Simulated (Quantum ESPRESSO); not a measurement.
Crystal: C.

```
C
1.0
     0.00000    1.78337    1.78337
     1.78337    0.00000    1.78337
     1.78337    1.78337    0.00000
C
2
Direct
  0.75000 0.75000 0.75000
  0.50000 0.50000 0.50000
```

This isn't the form of C at room conditions, which is graphite.

Program: Quantum ESPRESSO 7.5. Alike in all runs: potentials or basis SG15 PBE 1.2; no spin polarisation; cell as given.

Task: Order these runs on this cell by their band gap on the k mesh, lowest first.
A. level SCAN; k mesh 10 × 10 × 10; cutoff (eV) 1197; smearing fermi-dirac 0.05 eV; symmetry off; SCF threshold 1e-08 Ry; mesh quality not flagged
B. level B3LYP(VWN5); k mesh 10 × 10 × 10; cutoff (eV) 952; smearing fixed; SCF threshold 1e-07 Ry; q mesh for exact exchange 5 × 5 × 5; cutoff for exact exchange 1904.8 eV; mesh quality coarse
C. level r2SCAN; k mesh 10 × 10 × 10; cutoff (eV) 1197; smearing fermi-dirac 0.05 eV; symmetry off; SCF threshold 1e-08 Ry; mesh quality not flagged
D. level LDA; k mesh 13 × 13 × 13; cutoff (eV) 1197; smearing fermi-dirac 0.05 eV; SCF threshold 4e-10 Ry; form of the LDA correlation PZ81; mesh quality not flagged

Result: D (3.94 eV), C (4.30 eV), A (4.51 eV), B (6.03 eV).

Caveats: some runs use coarse meshes; the mesh is coarse for exact exchange, which widens gaps (some runs).

A k mesh can miss the band edges.

Not every run made on this cell is shown here.

Wall times with 2 atoms in the input: LDA band structure, 13 s on one thread; B3LYP single point, 2.1 min on 2 MPI ranks; r2SCAN band structure, 2.2 min on 2 MPI ranks; SCAN band structure, 4.5 min on one thread. They ran on Arm Neoverse V1 or Intel Xeon Platinum 8259CL (Skylake/Cascade Lake). Each time covers all that its run computed. The hosts were shared with other jobs, which can slow a run.
